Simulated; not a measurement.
**Compressing TiH$_{2}$: a fit and a missing row**

TiH$_{2}$, Fm-3m, a = 4.423 Å. The structure is a COD entry; whether it is the stable form wasn't checked. The program: PBE, PAW, 420 eV, Γ-centred 16×16×16 mesh on 3 atoms, Gaussian smearing 0.10 eV; no spin polarisation. Symmetry fixes shape and atoms, so the cell is only scaled; pressure is positive in compression.

| V (Å³/atom) | P (GPa) |
| --- | --- |
| 6.344 | ? |
| 6.560 | 15.97 |
| 6.777 | 9.83 |
| 6.993 | 4.54 |
| 7.209 | -0.01 |
| 7.426 | -3.93 |
| 7.642 | -7.31 |
| 7.930 | -11.11 |

Q: Take V0 = 7.209 Å³/atom, count pressures from its P0 = -0.01 GPa, fit the third-order Birch–Murnaghan form to the other rows, and predict the missing pressure.

A: With the Eulerian strain f = ½[(V0/V)^(2/3) − 1] and y = (P − P0)/[3f(1 + 2f)^(5/2)], the form is the line y = B0 + 1.5 B0 (B0′ − 4) f. Rows (f, y): 0.03246, 140.2; 0.02103, 140.7; 0.01024, 140.8; -0.00979, 140.2; -0.01907, 140.6; -0.03079, 140.9. Means f = 0.0006800, y = 140.57; Σ(Δf)² = 0.003006, ΣΔfΔy = -0.01402; the slope is their ratio. y = 140.6 − 4.664 f GPa, so B0 = 140.6 GPa and B0′ = 4 + 2 × (-4.664)/(3 × 140.6) = 3.98. At V = 6.344, f = 0.04447, y = 140.39 and P = 23.17 GPa. The run gave 23.12 GPa, so the fit is 0.05 GPa too high, a small miss on the scale of the series.

Wall times with 3 atoms in the input, where recorded: PBE single point (7 runs), 2.1 to 2.9 s each; PBE cell relaxation, 11 s. They ran on one thread of Arm Neoverse V1. Launch command: `dft run input.yaml --threads 1 --pin off --max-ram 2560MiB --backend cpu --events-out ev --progress --plain --runs-dir out`. Each time covers all that its run computed. The hosts were shared with other jobs. The program was a development build.
